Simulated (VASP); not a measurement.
# CrCuO2 (R-3m) in VASP: notebook, part 2 of 2

VASP 6.6.1.

## 3. Single point, LDA, collinear spin, antiferromagnetic start

Input file INCAR:

```
PREC = Accurate
ENCUT = 600
EDIFF = 1E-6
ISMEAR = -1
SIGMA = 0.05
LREAL = F
LASPH = T
NELM = 200
ALGO = Normal
ISIF = 2
LWAVE = F
LCHARG = F
ISPIN = 2
MAGMOM = 3 -3 0 0 0 0 0 0
LORBIT = 11
LMAXMIX = 4
NBANDS = 49
GGA_COMPAT = F
```

Input file KPOINTS:

```
Automatic mesh
0
Gamma
  9 5 5
```

Input file POSCAR:

```
CrCuO2
1.0
   -1.4867000000      2.5750399350      0.0000000000
   -4.4601000000     -2.5750399350      0.0000000000
    1.4867000000      0.8583466450      5.7000000000
Cr Cu O
2 2 4
Direct
    0.5000000000      0.0000000000      0.5000000000
    0.0000000000      0.5000000000      0.5000000000
    0.5000000000      0.5000000000      0.0000000000
    0.0000000000      0.0000000000      0.0000000000
    0.5000000000      0.6079200000      0.3237600000
    0.0000000000      0.1079200000      0.3237600000
    0.5000000000      0.3920800000      0.6762400000
    0.0000000000      0.8920800000      0.6762400000
```

Potentials or basis: VASP PAW LDA potentials, release 64 (Cr_pv, Cu, O).

On the command line:

```sh
$ cat potpaw_LDA.64/Cr_pv/POTCAR potpaw_LDA.64/Cu/POTCAR potpaw_LDA.64/O/POTCAR > POTCAR
$ mpirun -np 1 vasp_std > vasp.out
```

OUTCAR:

```text
PREC = Accurate
   ENCUT = 600
   EDIFF = 1E-6
   ISMEAR = -1
   LREAL = F
   LASPH = T
   NELM = 200
   ISIF = 2
   ISPIN = 2
   LORBIT = 11

 ion  position               nearest neighbor table
   1  0.500  0.000  0.500-   8 1.99   6 1.99   7 1.99   5 1.99   6 1.99   8 1.99   2 2.97   2 2.97
                             2 2.97   2 2.97
   2  0.000  0.500  0.500-   7 1.99   5 1.99   5 1.99   8 1.99   6 1.99   7 1.99   1 2.97   1 2.97
                             1 2.97   1 2.97
   3  0.500  0.500  0.000-   5 1.85   7 1.85
   4  0.000  0.000  0.000-   6 1.85   8 1.85
   5  0.500  0.608  0.324-   3 1.85   2 1.99   1 1.99   2 1.99
   6  0.000  0.108  0.324-   4 1.85   1 1.99   2 1.99   1 1.99
   7  0.500  0.392  0.676-   3 1.85   2 1.99   1 1.99   2 1.99
   8  0.000  0.892  0.676-   4 1.85   1 1.99   1 1.99   2 1.99

  LATTYP: Found a simple monoclinic cell.
 ALAT       =     5.1500798709
 B/A-ratio  =     0.5773502691
 C/A-ratio  =     1.1558852706
 COS(beta)  =    -0.2883792551

  Lattice vectors:

 A1 = (  -4.4601000000,  -2.5750399350,   0.0000000000)
 A2 = (   1.4867000000,  -2.5750399350,   0.0000000000)
 A3 = (   1.4867000000,   0.8583466450,   5.7000000000)

Analysis of symmetry for initial positions (statically):
=====================================================================
 Subroutine PRICEL returns following result:

  LATTYP: Found a trigonal (rhomboedric) cell.
 ALAT       =     5.9529014651
 COS(alpha) =     0.8752561079
[... 12 lines left out ...]
 Subroutine GETGRP returns: Found  4 space group operations
 (whereof  4 operations were pure point group operations)
 out of a pool of  4 trial point group operations.

The static configuration has the point symmetry C_2h.

Analysis of symmetry for dynamics (positions and initial velocities):
=====================================================================
 Subroutine PRICEL returns following result:

  LATTYP: Found a trigonal (rhomboedric) cell.
 ALAT       =     5.9529014651
 COS(alpha) =     0.8752561079
[... 12 lines left out ...]
 Subroutine GETGRP returns: Found  4 space group operations
 (whereof  4 operations were pure point group operations)
 out of a pool of  4 trial point group operations.

The dynamic configuration has the point symmetry C_2h.

Analysis of structural, dynamic, and magnetic symmetry:
=====================================================================
 Subroutine PRICEL returns following result:

  LATTYP: Found a trigonal (rhomboedric) cell.
 ALAT       =     5.9529014651
 COS(alpha) =     0.8752561079
[... 12 lines left out ...]
 Subroutine GETGRP returns: Found  4 space group operations
 (whereof  4 operations were pure point group operations)
 out of a pool of  4 trial point group operations.

The overall configuration has the point symmetry C_2h.

 Subroutine INISYM returns: Found  4 space group operations
 (whereof  4 operations are pure point group operations),
 and found     2 'primitive' translations

----------------------------------------------------------------------------------------

                                     Primitive cell

  volume of cell :      43.6428

  direct lattice vectors                    reciprocal lattice vectors
    -1.486700000  0.858346645  5.700000000    -0.336315329  0.194171746  0.058479532
[... 103 lines left out ...]
   EMIN   =  10.00;   EMAX   =-10.00  energy-range for DOS
   EFERMI =   0.00;   METHOD = LEGACY
   ISMEAR =    -1;   SIGMA  =   0.05  broadening in eV -4-tet -1-fermi 0-gaus
   EFERMI_NEDOS =   21; number of points for ismear=-14 and -15
   IALGO  =     38    algorithm
   IMIX   =      4    mixing-type and parameters
     AMIX     =   0.40;   BMIX     =  1.00
     AMIX_MAG =   1.60;   BMIX_MAG =  1.00
  volume/ion in A,a.u.               =      10.91        73.63
  Fermi-wavevector in a.u.,A,eV,Ry     =   1.520992  2.874257 31.475925  2.313415
  Thomas-Fermi vector in A             =   2.629767
   LORBIT       =     11    0 simple, 1 ext, 2 COOP (PROOUT), +10 PAW based schemes
   GGA     = CA    functional components
   LHFCALC =     F    Hartree Fock is set to
   AEXX    =    0.0000 exact exchange contribution
   IVDW    =     0    specifies the selected vdW correction
   LEPSILON=     F    determine dielectric tensor
   LRPA    =     F    only Hartree local field effects (RPA)
 spin polarized calculation
  energy-cutoff  :      600.00
  volume of cell :       87.29
 maximum number of plane-waves:      2935
 NGX is ok and might be reduce to    24
   NGX = 11   NGY = 21   NGZ = 23

 number of electron      70.0000026 magnetization       0.0000000

 number of electron      70.0000026 magnetization      -0.0000000

 Free energy of the ion-electron system (eV)
  ---------------------------------------------------
  ext. energy  EPLUGINS =         0.00000000
  ---------------------------------------------------
  free energy    TOTEN  =       -64.40568502 eV

  energy without entropy =      -64.40568062  energy(sigma->0) =      -64.40568282

 E-fermi :   6.2946     XC(G=0): -12.1190

 val. band max:        5.7244781489   @ k =   0.4444   0.0000  -0.0000
 cond. band min:       6.7385029554   @ k =  -0.0000  -0.4000   0.2000
 fundamental gap:      1.0140248064
 Fermi energy:         6.2946274049

 spin component 1

 k-point     1 :       0.0000    0.0000    0.0000
  band No.  band energies     occupation
      1     -38.2296      1.00000
      2     -38.1177      1.00000
      3     -38.0936      1.00000
      4     -35.7000      1.00000
      5     -35.5873      1.00000
      6     -35.5077      1.00000
[... 1189 lines left out ...]
     46      12.1161      0.00000
     47      13.2827      0.00000

 [... further k-points ...]

 spin component 2

 k-point     1 :       0.0000    0.0000    0.0000
  band No.  band energies     occupation
      1     -38.2296      1.00000
      2     -38.1177      1.00000
      3     -38.0936      1.00000
      4     -35.7000      1.00000
      5     -35.5873      1.00000
      6     -35.5077      1.00000
[... 1189 lines left out ...]
     46      12.1161      0.00000
     47      13.2827      0.00000

 [... further k-points ...]

 [bands above 47 left out]

------------------------ aborting loop because EDIFF is reached ----------------------------------------

  FORCE on cell =-STRESS in cart. coord.  units (eV):
  Direction    XX          YY          ZZ          XY          YZ          ZX
  --------------------------------------------------------------------------------------
  -------------------------------------------------------------------------------------
  Total       -6.2038966     -5.2596837     -5.9489542     -0.8177124     -0.2734953     -0.4737125
  in kB     -113.8762029    -96.5446142   -109.1965837    -15.0095960     -5.0201680     -8.6952747
  external PRESSURE =    -106.5391336 kB  Pullay stress =       0.0000000 kB

 VOLUME and BASIS-vectors are now :
 -----------------------------------------------------------------------------
  energy-cutoff  :      600.00
  volume of cell :       87.29
      direct lattice vectors                 reciprocal lattice vectors
    -1.486700000  2.575039935  0.000000000    -0.168157665  0.291257619  0.000000000
    -4.460100000 -2.575039935  0.000000000    -0.168157665 -0.097085873  0.058479532
     1.486700000  0.858346645  5.700000000     0.000000000  0.000000000  0.175438596

 POSITION                                       TOTAL-FORCE (eV/Angst)
 -----------------------------------------------------------------------------------
      0.00000      1.71669      2.85000         0.000000     -0.000000     -0.000000
     -1.48670     -0.85835      2.85000         0.000000     -0.000000     -0.000000
     -2.97340      0.00000      0.00000         0.000000     -0.000000     -0.000000
      0.00000      0.00000      0.00000         0.000000     -0.000000     -0.000000
     -2.97340     -0.00000      1.84543         0.092069      0.053156     -0.078600
      0.00000      0.00000      1.84543         0.092069      0.053156     -0.078600
     -1.48670      0.85835      3.85457        -0.092069     -0.053156      0.078600
     -2.97340     -1.71669      3.85457        -0.092069     -0.053156      0.078600
 -----------------------------------------------------------------------------------
    total drift:                                0.000000      0.000000     -0.000000

  FREE ENERGIE OF THE ION-ELECTRON SYSTEM (eV)
  ---------------------------------------------------
  free  energy   TOTEN  =       -64.4056850187 eV

  energy  without entropy=      -64.4056806244  energy(sigma->0) =      -64.40568282

 total charge

# of ion       s       p       d       tot
------------------------------------------
    1        0.297   6.351   4.121  10.769
    2        0.297   6.351   4.121  10.769
    3        0.433   0.322   9.217   9.972
    4        0.433   0.322   9.217   9.972
    5        1.537   3.475   0.000   5.013
    6        1.537   3.475   0.000   5.013
    7        1.537   3.475   0.000   5.013
    8        1.537   3.475   0.000   5.013
--------------------------------------------------
tot          7.608  27.247  26.677  61.532

 magnetization (x)

# of ion       s       p       d       tot
------------------------------------------
    1        0.017   0.018   2.640   2.675
    2       -0.017  -0.018  -2.640  -2.675
    3       -0.008  -0.001   0.017   0.008
    4        0.008   0.001  -0.017  -0.008
    5        0.001   0.003   0.000   0.004
    6       -0.001  -0.003   0.000  -0.004
    7        0.001   0.003   0.000   0.004
    8       -0.001  -0.003   0.000  -0.004
--------------------------------------------------
tot          0.000   0.000  -0.000  -0.000
```

Wall time 9.8 min (1 thread of Intel Xeon Platinum 8375C at 2.90GHz (Ice Lake), shared host); peak memory 0.54 GiB.

Results:

```yaml
Free_energy: -64.4057 eV
Pressure: -10.7 GPa
Largest_force: 0.132 eV/Å
Band_gap_on_the_k_mesh: 1.01 eV
Net_moment: 0.00 μB per cell
Site_moments: Cr +2.67, -2.67; Cu +0.01, -0.01; O +0.00, -0.00 μB
Valence_electrons_inside_the_program's_atomic_spheres: Cr 10.77; Cu 9.97; O 5.01
```

Forces on the atoms (eV/Å):
```
Cr   0.000  0.000  0.000
Cr   0.000  0.000  0.000
Cu   0.000  0.000  0.000
Cu   0.000  0.000  0.000
O    0.092  0.053 -0.079
O    0.092  0.053 -0.079
O   -0.092 -0.053  0.079
O   -0.092 -0.053  0.079
```

Stress tensor (GPa, compression positive):
```
-11.39  -1.50  -0.87
 -1.50  -9.65  -0.50
 -0.87  -0.50 -10.92
```

A k mesh can miss the band edges. A hybrid or GW would open this gap; LDA tends to underestimate it.
